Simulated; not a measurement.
# Sn: equation of state with PBE

Sn:

```
Sn
1.0
     0.00000    3.23334    3.23334
     3.23334    0.00000    3.23334
     3.23334    3.23334    0.00000
Sn
2
Direct
  0.75000 0.75000 0.75000
  0.50000 0.50000 0.50000
```

This isn't the form of Sn at room conditions, which is tetragonal (white tin).

```yaml
Program: an electronic-structure code
Task: equation of state
Functional: PBE
Potentials_or_basis: built-in PAW
Cutoff: 420 eV
Density_cutoff: 1680 eV
k_mesh: 7 × 7 × 7
Occupations: fermi-dirac, width 0.05 eV
Spin: no spin polarisation
```

```json
{"Equilibrium volume": "36.86 Å³/atom (rough: see the caveat)", "Bulk modulus": "36 GPa (rough)"}
```

Energy against volume, from the lowest point:
```
volume (Å³/atom)  energy (meV/atom)
          31.775             101.29
          32.451              72.14
          33.127              48.62
          33.803              30.13
          34.479              16.17
          35.155               6.28
          35.831               0.00
```

All runs of the series together: 6.5 s on 2 threads of Arm Neoverse V2, on a shared host.

Caveat: the minimum lies near or beyond the end of the volumes run.
